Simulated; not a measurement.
**Two inputs for AlH3 with Ga replacing Al**

Cell: a supercell of AlH3 (space group R-3c) built from a structure deposited in the COD, with all atoms left at the host's positions.

```cif
data_Al7GaH24
_symmetry_space_group_name_H-M 'R-3:H'
_symmetry_Int_Tables_number 148
_cell_length_a 8.8618
_cell_length_b 8.8618
_cell_length_c 11.7744
_cell_angle_alpha 90.000
_cell_angle_beta 90.000
_cell_angle_gamma 120.000
loop_
_atom_site_label
_atom_site_type_symbol
_atom_site_symmetry_multiplicity
_atom_site_Wyckoff_symbol
_atom_site_fract_x
_atom_site_fract_y
_atom_site_fract_z
Ga Ga 3 a 0.0000 0.0000 0.0000
Al2 Al 9 e 0.1667 0.8333 0.3333
Al5 Al 3 b 0.0000 0.0000 0.5000
Al6 Al 9 d 0.8333 0.1667 0.1667
H9 H 18 f 0.9807 0.1473 0.5833
H10 H 18 f 0.4807 0.6473 0.5833
H11 H 18 f 0.9807 0.6473 0.5833
H12 H 18 f 0.8140 0.8140 0.2500
```

One atom of each set is listed; the run and its k-mesh use a cell of 32 atoms with edges of 6.45, 6.45, 6.45 Å.

Reference run. Level of theory: DFT, PBE, plane waves and PAW, scalar-relativistic, 420 eV cutoff, Γ-centred 3×3×3 k-points, Fermi–Dirac smearing 0.01 eV.

(1) The input is changed as follows: `basis.ecutrho_ratio`: not typed → 9; `kpoints.mp_grid.grid`: [3, 3, 3] → [2, 2, 2]. What happens to V_zz (10²¹ V/m²) and η?

Answers

(1) 

```tsv
site	V_zz reference	η reference	V_zz changed	η changed
Ga	-0.11	0.00	-0.086	0.00
Al2	-0.026	0.65	-0.020	0.51
Al5	-0.020	0.00	-0.012	0.00
Al6	-0.18	0.21	-0.22	0.14
H9	1.32	0.15	1.32	0.15
H10	1.25	0.16	1.25	0.16
H11	1.32	0.15	1.32	0.15
H12	1.32	0.15	1.32	0.15
```

The largest change of V_zz is on Al6, from -0.18 to -0.22. SCF iterations: 6 and 7. In the changed run the k-mesh is coarser than the standard one, so its values aren't converged ones.

On the reference run: The defect repeats with the cell of 32 atoms, so it feels its images: sites between two images don't show the values beside a lone defect, and zeros or small values of η there can come from the images' arrangement. Al and H carry a gradient in the pure host already, so the values there aren't the defect's effect alone. The neighbours have not yet relaxed around the defect (largest force 0.11 eV/Å), so a real crystal will differ.

Timing: of two timed runs behind this (inputs of 32 atoms), the shorter took 10 s of wall time and the longer 12 s, on one thread of Arm Neoverse V2. Launch command: `dft run input.yaml --threads 1 --pin off --max-ram 2560MiB --backend cpu --events-out ev --progress --plain --runs-dir out`. The machines were shared, so the times are rough. The program was a development build.
